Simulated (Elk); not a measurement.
Files that Elk wrote for TbZn, in atomic units. All numbers below come from DFT, PBE, all-electron APW+lo, Dirac cores, scalar-relativistic bands in Elk 11.2.3 with local patches.

```xyz
2
Lattice="3.5626 0.0000 0.0000 0.0000 3.5626 0.0000 0.0000 0.0000 3.5626" Properties=species:S:1:pos:R:3 pbc="T T T"
Tb    0.0000    0.0000    0.0000
Zn    1.7813    1.7813    1.7813
```

Structure from Materials Project entry mp-836 (possibly hypothetical), not relaxed further.

The runs use a Γ-centred 9×9×9 k mesh, Fermi–Dirac smearing of 0.0816 eV, R·Kmax = 8 on the mean sphere radius, lmax = 10, spin-polarised from start moments Tb1 up, ending with a cell moment of 6.07 μB; no run of a second program bears this one out, and levels, gaps and moments can depend on Elk's basis and start.

Semilocal functionals without a Hubbard term describe localised f shells poorly; where the shell is localised, the real material differs.

LINENGY.OUT

```
Species : 1 (Tb), atom : 1
 APW functions :
  l = 0, energy derivative = 0 :   0.1500000000    
  l = 1, energy derivative = 0 :   0.1500000000    
  l = 2, energy derivative = 0 :   0.1500000000    
  l = 3, energy derivative = 0 :   0.1500000000    
  l = 4, energy derivative = 0 :   0.1500000000    
  l = 5, energy derivative = 0 :   0.1500000000    
  l = 6, energy derivative = 0 :   0.1500000000    
  l = 7, energy derivative = 0 :   0.1500000000    
  l = 8, energy derivative = 0 :   0.1500000000    
  l = 9, energy derivative = 0 :   0.1500000000    
  l = 10, energy derivative = 0 :   0.1500000000    
 local-orbital functions :
  l.o. = 1, l = 0, energy derivative = 0 :   0.1500000000    
  l.o. = 1, l = 0, energy derivative = 1 :   0.1500000000    
  l.o. = 2, l = 1, energy derivative = 0 :   0.1500000000    
  l.o. = 2, l = 1, energy derivative = 1 :   0.1500000000    
  l.o. = 3, l = 2, energy derivative = 0 :   0.1500000000    
  l.o. = 3, l = 2, energy derivative = 1 :   0.1500000000    
  l.o. = 4, l = 3, energy derivative = 0 :   0.1500000000    
  l.o. = 4, l = 3, energy derivative = 1 :   0.1500000000    
  l.o. = 5, l = 3, energy derivative = 0 :   0.1500000000    
  l.o. = 5, l = 3, energy derivative = 0 :   0.1890029398    
  l.o. = 6, l = 0, energy derivative = 0 :   0.1500000000    
  l.o. = 6, l = 0, energy derivative = 0 :   -1.388283404    
  l.o. = 7, l = 1, energy derivative = 0 :   0.1500000000    
  l.o. = 7, l = 1, energy derivative = 0 :  -0.5316018965    
  l.o. = 8, l = 3, energy derivative = 0 :   0.1500000000    
  l.o. = 8, l = 3, energy derivative = 1 :   0.1500000000    
  l.o. = 8, l = 3, energy derivative = 2 :   0.1500000000    
Species : 2 (Zn), atom : 1
 APW functions :
  l = 0, energy derivative = 0 :   0.1500000000    
  l = 1, energy derivative = 0 :   0.1500000000    
  l = 2, energy derivative = 0 :   0.1500000000    
  l = 3, energy derivative = 0 :   0.1500000000    
  l = 4, energy derivative = 0 :   0.1500000000    
  l = 5, energy derivative = 0 :   0.1500000000    
  l = 6, energy derivative = 0 :   0.1500000000    
  l = 7, energy derivative = 0 :   0.1500000000    
  l = 8, energy derivative = 0 :   0.1500000000    
  l = 9, energy derivative = 0 :   0.1500000000    
  l = 10, energy derivative = 0 :   0.1500000000    
 local-orbital functions :
  l.o. = 1, l = 0, energy derivative = 0 :   0.1500000000    
  l.o. = 1, l = 0, energy derivative = 1 :   0.1500000000    
  l.o. = 2, l = 1, energy derivative = 0 :   0.1500000000    
  l.o. = 2, l = 1, energy derivative = 1 :   0.1500000000    
  l.o. = 3, l = 2, energy derivative = 0 :   0.1500000000    
  l.o. = 3, l = 2, energy derivative = 1 :   0.1500000000    
  l.o. = 4, l = 1, energy derivative = 0 :   0.1500000000    
  l.o. = 4, l = 1, energy derivative = 0 :   -2.692597945    
  l.o. = 5, l = 2, energy derivative = 0 :   0.1500000000    
  l.o. = 5, l = 2, energy derivative = 0 :   0.6323223243E-02
  l.o. = 6, l = 2, energy derivative = 0 :   0.1500000000    
  l.o. = 6, l = 2, energy derivative = 1 :   0.1500000000    
  l.o. = 6, l = 2, energy derivative = 2 :   0.1500000000
```

EVALCORE.OUT

```
Species :    1 (Tb), atom :    1
 n =  1, l =  0, k =  1 :   -1903.567266    
 n =  2, l =  0, k =  1 :   -315.1641951    
 n =  2, l =  1, k =  1 :   -299.4586396    
 n =  2, l =  1, k =  2 :   -272.0214207    
 n =  3, l =  0, k =  1 :   -69.71351994    
 n =  3, l =  1, k =  1 :   -62.89086819    
 n =  3, l =  1, k =  2 :   -57.22695247    
 n =  3, l =  2, k =  2 :   -45.48496071    
 n =  3, l =  2, k =  3 :   -44.24955984    
 n =  4, l =  0, k =  1 :   -13.59579474    
 n =  4, l =  1, k =  1 :   -10.92202355    
 n =  4, l =  1, k =  2 :   -9.657646252    
 n =  4, l =  2, k =  2 :   -5.255972020    
 n =  4, l =  2, k =  3 :   -5.026937200    
Species :    2 (Zn), atom :    1
 n =  1, l =  0, k =  1 :   -349.6093104    
 n =  2, l =  0, k =  1 :   -42.18895956    
 n =  2, l =  1, k =  1 :   -37.10910163    
 n =  2, l =  1, k =  2 :   -36.23176554    
 n =  3, l =  0, k =  1 :   -4.377577154
```

LSJ.OUT

```
Expectation values are computed only over the muffin-tin
Species : 1 (Tb)
 atom : 1
  L :   0.3293803338E-16  0.7842650554E-18 -0.7770019572E-15
  S :    0.000000000       0.000000000       2.939726665    
  J :   0.3293803338E-16  0.7842650554E-18   2.939726665    
Species : 2 (Zn)
 atom : 1
  L :   0.1417084845E-18  0.3717228086E-18 -0.2221511193E-15
  S :    0.000000000       0.000000000      0.3608239921E-02
  J :   0.1417084845E-18  0.3717228086E-18  0.3608239921E-02
```

(1) The reference level, the Fermi level, lies at 0.25313 Ha. How far below it, in eV, is the 4p1/2 level of the first atom?

Answers

(1) 304.09 eV.

Run time: the Elk run behind this (2 atoms in its input) took 4 min of wall time on one thread (processor not recorded).
